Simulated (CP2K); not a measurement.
The system is LaZnSbO.

```
La Sb Zn O
1.0
     4.24629    0.00000    0.00000
     0.00000    4.24629    0.00000
     0.00000    0.00000    9.66610
La Sb Zn O
2 2 2 2
Direct
  0.50000 0.00000 0.11931
  0.00000 0.50000 0.88069
  0.00000 0.50000 0.31985
  0.50000 0.00000 0.68015
  0.50000 0.50000 0.50000
  0.00000 0.00000 0.50000
  0.00000 0.00000 0.00000
  0.50000 0.50000 0.00000
```

The cell is a database's computed one.

* Program: CP2K 2026.2
* Task: relaxation of cell and atoms
* Functional: LDA
* Potentials or basis: GTH_POTENTIALS La GTH-PADE-q11, Sb GTH-PADE-q5, Zn GTH-PADE-q12, O GTH-PADE-q6; TZVP-MOLOPT-SR-GTH, TZVP-MOLOPT-PBE-GTH basis
* Density cutoff: 8163 eV
* k mesh: 5 × 5 × 3
* Occupations: fermi-dirac, width 0.05 eV
* Spin: no spin polarisation

At the start: pressure -5.0 GPa; volume 21.79 Å³/atom.

Question: Where does the relaxation end?

Answer: Over 19 steps the energy falls by 24.9 meV/atom and the volume is 20.21 Å³/atom (-7.2 %); space group P4/nmm (No. 129, to 0.05 Å).

Step by step:
```tsv
step	energy change (eV)	largest force (eV/Å)	volume (Å³)
1	0.0000	0.3071	174.29
2	-0.0353	0.2593	173.13
3	-0.1334	0.5891	165.94
4	-0.1400	0.4797	166.13
5	-0.1600	0.0322	165.38
6	-0.1628	0.0662	164.57
7	-0.1638	0.0710	164.11
8	-0.1657	0.0658	163.51
9	-0.1698	0.0507	162.59
10	-0.1770	0.0087	161.51
11	-0.1854	0.1089	160.90
12	-0.1911	0.1843	161.19
13	-0.1935	0.1965	161.76
14	-0.1951	0.1740	162.17
15	-0.1972	0.1112	162.44
16	-0.1988	0.0342	162.27
17	-0.1993	0.0037	161.87
18	-0.1994	0.0032	161.68
19	-0.1994	0.0032	161.68
```

Final structure:
```xyz
8
Lattice="4.1751 0.0000 0.0000 0.0000 4.1751 0.0000 0.0000 0.0000 9.2754" Properties=species:S:1:pos:R:3 pbc="T T T"
La    2.0875    0.0000    1.1535
La    0.0000    2.0875    8.1218
Sb    0.0000    2.0875    2.9554
Sb    2.0875    0.0000    6.3199
Zn    2.0875    2.0875    4.6377
Zn    0.0000    0.0000    4.6377
O     0.0000    0.0000    0.0000
O     2.0875    2.0875    0.0000
```

Caveat: the basis of atomic orbitals isn't converged, which shifts pressures, moduli and gaps.

The LDA cell relaxation behind this (8 atoms in its input) took 47 min (wall time) on one thread of Arm Neoverse V2. Launch command: `OMP_NUM_THREADS=1 cp2k.psmp -i laznsbo_vcrelax.inp -o laznsbo_vcrelax.out`. The host was shared with other jobs, which can slow a run.
